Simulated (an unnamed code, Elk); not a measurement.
Files that Elk wrote for NaH, in atomic units. Method: DFT, PBE, all-electron APW+lo, Dirac cores, scalar-relativistic bands (Elk 11.2.3 with local patches).

```
CELL_PARAMETERS angstrom
0.00000 2.44000 2.44000
2.44000 0.00000 2.44000
2.44000 2.44000 0.00000
ATOMIC_POSITIONS crystal
Na 0.00000 0.00000 0.00000
H 0.50000 0.50000 0.50000
```

The cell is COD entry 9008680, as deposited and not checked against the literature; nothing was relaxed.

Sampling and basis: a Γ-centred 8×8×8 k mesh, Fermi–Dirac smearing of 0.0272 eV, R·Kmax = 8 on the mean sphere radius, lmax = 10, no spin polarisation; Elk's stock basis has no local orbital for empty d or f shells, so empty levels can lie too high; the unnamed code's LAPW agrees with Elk's plain run of this crystal within 0.15 eV in the gap (where the two part, Elk's levels and gaps are left out).

LINENGY.OUT

```
Species : 1 (Na), atom : 1
 APW functions :
  l = 0, energy derivative = 0 :   0.1500000000    
  l = 1, energy derivative = 0 :   0.1500000000    
  l = 2, energy derivative = 0 :   0.1500000000    
  l = 3, energy derivative = 0 :   0.1500000000    
  l = 4, energy derivative = 0 :   0.1500000000    
  l = 5, energy derivative = 0 :   0.1500000000    
  l = 6, energy derivative = 0 :   0.1500000000    
  l = 7, energy derivative = 0 :   0.1500000000    
  l = 8, energy derivative = 0 :   0.1500000000    
  l = 9, energy derivative = 0 :   0.1500000000    
  l = 10, energy derivative = 0 :   0.1500000000    
 local-orbital functions :
  l.o. = 1, l = 0, energy derivative = 0 :   0.1500000000    
  l.o. = 1, l = 0, energy derivative = 1 :   0.1500000000    
  l.o. = 2, l = 1, energy derivative = 0 :   0.1500000000    
  l.o. = 2, l = 1, energy derivative = 1 :   0.1500000000    
  l.o. = 3, l = 0, energy derivative = 0 :   0.1500000000    
  l.o. = 3, l = 0, energy derivative = 0 :   -1.884003683    
  l.o. = 4, l = 1, energy derivative = 0 :   0.1500000000    
  l.o. = 4, l = 1, energy derivative = 0 :  -0.8495224559    
  l.o. = 5, l = 1, energy derivative = 0 :   0.1500000000    
  l.o. = 5, l = 1, energy derivative = 1 :   0.1500000000    
  l.o. = 5, l = 1, energy derivative = 2 :   0.1500000000    
Species : 2 (H), atom : 1
 APW functions :
  l = 0, energy derivative = 0 :   0.1500000000    
  l = 1, energy derivative = 0 :   0.1500000000    
  l = 2, energy derivative = 0 :   0.1500000000    
  l = 3, energy derivative = 0 :   0.1500000000    
  l = 4, energy derivative = 0 :   0.1500000000    
  l = 5, energy derivative = 0 :   0.1500000000    
  l = 6, energy derivative = 0 :   0.1500000000    
  l = 7, energy derivative = 0 :   0.1500000000    
  l = 8, energy derivative = 0 :   0.1500000000    
  l = 9, energy derivative = 0 :   0.1500000000    
  l = 10, energy derivative = 0 :   0.1500000000    
 local-orbital functions :
  l.o. = 1, l = 0, energy derivative = 0 :   0.1500000000    
  l.o. = 1, l = 0, energy derivative = 1 :   0.1500000000    
  l.o. = 2, l = 1, energy derivative = 0 :   0.1500000000    
  l.o. = 2, l = 1, energy derivative = 1 :   0.1500000000    
  l.o. = 3, l = 0, energy derivative = 0 :   0.1500000000    
  l.o. = 3, l = 0, energy derivative = 1 :   0.1500000000    
  l.o. = 3, l = 0, energy derivative = 2 :   0.1500000000    
  l.o. = 4, l = 1, energy derivative = 0 :   0.1500000000    
  l.o. = 4, l = 1, energy derivative = 1 :   0.1500000000    
  l.o. = 4, l = 1, energy derivative = 2 :   0.1500000000
```

EVALCORE.OUT

```
Species :    1 (Na), atom :    1
 n =  1, l =  0, k =  1 :   -37.78245994    
Species :    2 (H), atom :    1
```

(1) The reference level, the valence-band top, lies at -0.03677 Ha. How far below it, in eV, is the 1s level of the first atom?

## Answers

(1) 1027.1 eV.

Wall time of the runs with 2 atoms in the input: unnamed code, 4.1 s on one thread of Arm Neoverse V1. Some hosts were shared with other jobs. The unnamed code was a development build.
